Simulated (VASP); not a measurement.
# Mo (Im-3m) in VASP: notebook, part 2 of 2

VASP 6.6.1. The steps go on from the part before.

### 4 Single point, LDA (grid = ENCUT=400 dk=0.35 cell=3x3x2 ISMEAR=1 SIGMA=0.1 LREAL=Auto EDIFF=1e-06)

The input, INCAR:

```
PREC = Accurate
ENCUT = 400
EDIFF = 1E-6
ISMEAR = 1
SIGMA = 0.1
LREAL = Auto
LASPH = True
NELM = 120
ALGO = Fast
ISIF = 2
LWAVE = False
LCHARG = False
GGA = CA
NBANDS = 143
```

The input, KPOINTS:

```
Automatic mesh
0
Gamma
  3 3 5
```

The input, POSCAR:

```
Mo
1.0
   -4.7514269157      4.7514269157      4.7514269157
    4.7514269157     -4.7514269157      4.7514269157
    3.1676179438      3.1676179438     -3.1676179438
Mo
18
Direct
    0.0000000000      0.0000000000      0.0000000000
    0.0000000000      0.0000000000      0.5000000000
    0.0000000000      0.3333333333      0.0000000000
    0.0000000000      0.3333333333      0.5000000000
    0.0000000000      0.6666666667      0.0000000000
    0.0000000000      0.6666666667      0.5000000000
    0.3333333333      0.0000000000      0.0000000000
    0.3333333333      0.0000000000      0.5000000000
    0.3333333333      0.3333333333      0.0000000000
    0.3333333333      0.3333333333      0.5000000000
    0.3333333333      0.6666666667      0.0000000000
    0.3333333333      0.6666666667      0.5000000000
    0.6666666667      0.0000000000      0.0000000000
    0.6666666667      0.0000000000      0.5000000000
    0.6666666667      0.3333333333      0.0000000000
    0.6666666667      0.3333333333      0.5000000000
    0.6666666667      0.6666666667      0.0000000000
    0.6666666667      0.6666666667      0.5000000000
```

Potentials or basis: VASP PAW LDA potentials, release 64 (Mo_sv).

On the command line:

```bash
$ cat potpaw_LDA.64/Mo_sv/POTCAR > POTCAR
$ mpirun -np 1 vasp_std > vasp.out
```

OUTCAR:

```text
PREC = Accurate
   ENCUT = 400
   EDIFF = 1E-6
   ISMEAR = 1
   LREAL = Auto
   LASPH = True
   NELM = 120
   ISIF = 2
   GGA = CA

 Found     16 irreducible k-points:

 Following reciprocal coordinates:
            Coordinates               Weight
  0.000000  0.000000  0.000000      1.000000
  0.333333  0.000000  0.000000      4.000000
  0.333333  0.333333  0.000000      2.000000
 -0.333333  0.333333  0.000000      2.000000
  0.000000  0.000000  0.200000      2.000000
  0.333333 -0.000000  0.200000      4.000000
   k-points           NKPTS =     16   k-points in BZ     NKDIM =     16   number of bands    NBANDS=    143
[... 931 lines left out ...]
  Total      -24.6048155    -24.6048155    -24.6724858     -1.4399405      0.4418028      0.4418031
  in kB     -137.8128778   -137.8128778   -138.1919032     -8.0651830      2.4745609      2.4745627
  external PRESSURE =    -137.9392196 kB  Pullay stress =       0.0000000 kB

 VOLUME and BASIS-vectors are now :
 -----------------------------------------------------------------------------
  energy-cutoff  :      400.00
  volume of cell :      286.05
      direct lattice vectors                 reciprocal lattice vectors
    -4.751426916  4.751426916  4.751426916     0.000000000  0.105231546  0.105231546
     4.751426916 -4.751426916  4.751426916     0.105231546  0.000000000  0.105231546
     3.167617944  3.167617944 -3.167617944     0.157847319  0.157847319  0.000000000

 POSITION                                       TOTAL-FORCE (eV/Angst)
 -----------------------------------------------------------------------------------
      0.00000      0.00000      0.00000        -0.000000      0.000000     -0.000000
      1.58381      1.58381     -1.58381        -0.000000     -0.000000     -0.000000
      1.58381     -1.58381      1.58381         0.000000      0.000000     -0.000000
      3.16762      0.00000     -0.00000        -0.000000      0.000000      0.000000
      3.16762     -3.16762      3.16762         0.000000     -0.000000     -0.000000
      4.75143     -1.58381      1.58381        -0.000000     -0.000000     -0.000000
[... 10 lines left out ...]
      0.00000      0.00000      6.33524        -0.000000      0.000000      0.000000
      1.58381      1.58381      4.75143        -0.000000      0.000000      0.000000
 -----------------------------------------------------------------------------------
    total drift:                                0.000000     -0.000000      0.000000

  FREE ENERGIE OF THE ION-ELECTRON SYSTEM (eV)
  ---------------------------------------------------
  free  energy   TOTEN  =      -217.7714942035 eV

  energy  without entropy=     -217.7650960646  energy(sigma->0) =     -217.76936149
```

OSZICAR:

```text
N       E                     dE             d eps       ncg     rms          rms(c)
DAV:   1     0.311770815076E+04    0.31177E+04   -0.13397E+05  4640   0.154E+03
DAV:   2    -0.600173361344E+02   -0.31777E+04   -0.31176E+04  4712   0.560E+02
DAV:   3    -0.224801536278E+03   -0.16478E+03   -0.15878E+03  6121   0.108E+02
DAV:   4    -0.231424367955E+03   -0.66228E+01   -0.64426E+01  5608   0.153E+01
DAV:   5    -0.231578413963E+03   -0.15405E+00   -0.15229E+00  5520   0.231E+00    0.635E+01
RMM:   6    -0.219259687732E+03    0.12319E+02   -0.25206E+01  4589   0.169E+01    0.159E+01
RMM:   7    -0.217752960212E+03    0.15067E+01   -0.11468E+01  4859   0.822E+00    0.532E+00
RMM:   8    -0.217756702808E+03   -0.37426E-02   -0.14699E+00  5544   0.299E+00    0.158E+00
RMM:   9    -0.217766314748E+03   -0.96119E-02   -0.32986E-01  5511   0.118E+00    0.506E-01
RMM:  10    -0.217769404370E+03   -0.30896E-02   -0.60751E-02  5511   0.618E-01    0.296E-01
RMM:  11    -0.217771127639E+03   -0.17233E-02   -0.18019E-02  6275   0.208E-01    0.703E-02
RMM:  12    -0.217771367092E+03   -0.23945E-03   -0.25641E-03  6137   0.806E-02    0.592E-02
RMM:  13    -0.217771457527E+03   -0.90436E-04   -0.88590E-04  5762   0.383E-02    0.161E-02
RMM:  14    -0.217771474235E+03   -0.16707E-04   -0.24580E-04  5547   0.200E-02    0.432E-03
RMM:  15    -0.217771487126E+03   -0.12891E-04   -0.13207E-04  4983   0.891E-03    0.326E-03
RMM:  16    -0.217771490824E+03   -0.36982E-05   -0.38091E-05  3594   0.390E-03    0.221E-03
RMM:  17    -0.217771493371E+03   -0.25471E-05   -0.25652E-05  2465   0.194E-03    0.865E-04
RMM:  18    -0.217771494203E+03   -0.83239E-06   -0.83860E-06  2708   0.139E-03
   1 F= -.21777149E+03 E0= -.21776936E+03  d E =-.639814E-02
```

The run converged, but some of its settings lie outside the range that counts as converged, so its numbers aren't taken as properties of the crystal.

Results:

```
Free energy            : -217.7715 eV
Pressure               : -13.8 GPa
Band gap on the k mesh : none (metal or under the smearing width)
```

Caveat: the run breaks the cell's symmetry a little.

### 5 Single point, LDA (grid = ENCUT=460 dk=0.35 cell=3x3x2 ISMEAR=1 SIGMA=0.1 LREAL=Auto EDIFF=1e-06)

INCAR, as its differences from that of step 4:

```diff
@@ -1,3 +1,3 @@
 PREC = Accurate
-ENCUT = 400
+ENCUT = 460
 EDIFF = 1E-6
```

KPOINTS is that of step 4.

POSCAR is that of step 4.

Potentials or basis: VASP PAW LDA potentials, release 64 (Mo_sv).

On the command line:

```bash
$ cat potpaw_LDA.64/Mo_sv/POTCAR > POTCAR
$ mpirun -np 1 vasp_std > vasp.out
```

OUTCAR:

```text
PREC = Accurate
   ENCUT = 460
   EDIFF = 1E-6
   ISMEAR = 1
   LREAL = Auto
   LASPH = True
   NELM = 120
   ISIF = 2
   GGA = CA

 Found     16 irreducible k-points:

 Following reciprocal coordinates:
            Coordinates               Weight
  0.000000  0.000000  0.000000      1.000000
  0.333333  0.000000  0.000000      4.000000
  0.333333  0.333333  0.000000      2.000000
 -0.333333  0.333333  0.000000      2.000000
  0.000000  0.000000  0.200000      2.000000
  0.333333 -0.000000  0.200000      4.000000
   k-points           NKPTS =     16   k-points in BZ     NKDIM =     16   number of bands    NBANDS=    143
   number of dos      NEDOS =    301   number of ions     NIONS =     18
   total plane-waves  NPLWV = 144000
   dimension x,y,z NGX =    60 NGY =   60 NGZ =   40
   dimension x,y,z NGXF=   120 NGYF=  120 NGZF=   80
   ions per type =              18
   NGX,Y,Z   is equivalent  to a cutoff of  12.12, 12.12, 12.12 a.u.
   NGXF,Y,Z  is equivalent  to a cutoff of  24.24, 24.24, 24.24 a.u.
 SYSTEM =  unknown system
   PREC   = accura    normal or accurate (medium, high low for compatibility)
   ISTART =      0    job   : 0-new  1-cont  2-samecut
   ICHARG =      2    charge: 1-file 2-atom 10-const
[... 66 lines left out ...]
      1     -48.7382      2.00000
      2     -48.5487      2.00000
      3     -48.5487      2.00000
      4     -48.5487      2.00000
      5     -48.5487      2.00000
      6     -48.5487      2.00000
[... 835 lines left out ...]
    137      13.4325     -0.00000
    138      13.6773     -0.00000

 [... further k-points ...]

 [bands above 138 left out]

------------------------ aborting loop because EDIFF is reached ----------------------------------------

  FORCE on cell =-STRESS in cart. coord.  units (eV):
  Direction    XX          YY          ZZ          XY          YZ          ZX
  --------------------------------------------------------------------------------------
  -------------------------------------------------------------------------------------
  Total      -23.7257957    -23.7257957    -23.7972636     -1.4428186      0.4439191      0.4439193
  in kB     -132.8894416   -132.8894416   -133.2897370     -8.0813038      2.4864147      2.4864158
  external PRESSURE =    -133.0228734 kB  Pullay stress =       0.0000000 kB

 VOLUME and BASIS-vectors are now :
 -----------------------------------------------------------------------------
  energy-cutoff  :      460.00
  volume of cell :      286.05
      direct lattice vectors                 reciprocal lattice vectors
    -4.751426916  4.751426916  4.751426916     0.000000000  0.105231546  0.105231546
     4.751426916 -4.751426916  4.751426916     0.105231546  0.000000000  0.105231546
     3.167617944  3.167617944 -3.167617944     0.157847319  0.157847319  0.000000000

 POSITION                                       TOTAL-FORCE (eV/Angst)
 -----------------------------------------------------------------------------------
      0.00000      0.00000      0.00000        -0.000000      0.000000     -0.000000
      1.58381      1.58381     -1.58381        -0.000000      0.000000     -0.000000
      1.58381     -1.58381      1.58381        -0.000000      0.000000      0.000000
      3.16762      0.00000     -0.00000        -0.000000     -0.000000      0.000000
      3.16762     -3.16762      3.16762         0.000000      0.000000     -0.000000
      4.75143     -1.58381      1.58381         0.000000      0.000000     -0.000000
[... 10 lines left out ...]
      0.00000      0.00000      6.33524        -0.000000      0.000000      0.000000
      1.58381      1.58381      4.75143        -0.000000     -0.000000      0.000000
 -----------------------------------------------------------------------------------
    total drift:                                0.000000     -0.000000      0.000000

  FREE ENERGIE OF THE ION-ELECTRON SYSTEM (eV)
  ---------------------------------------------------
  free  energy   TOTEN  =      -217.8002066872 eV

  energy  without entropy=     -217.7938036706  energy(sigma->0) =     -217.79807235
```

These settings aren't checked as converged: the numbers below hold their error.

Results:

```
Free energy            : -217.8002 eV
Pressure               : -13.3 GPa
Band gap on the k mesh : none (metal or under the smearing width)
```

Caveat: the run breaks the cell's symmetry a little.
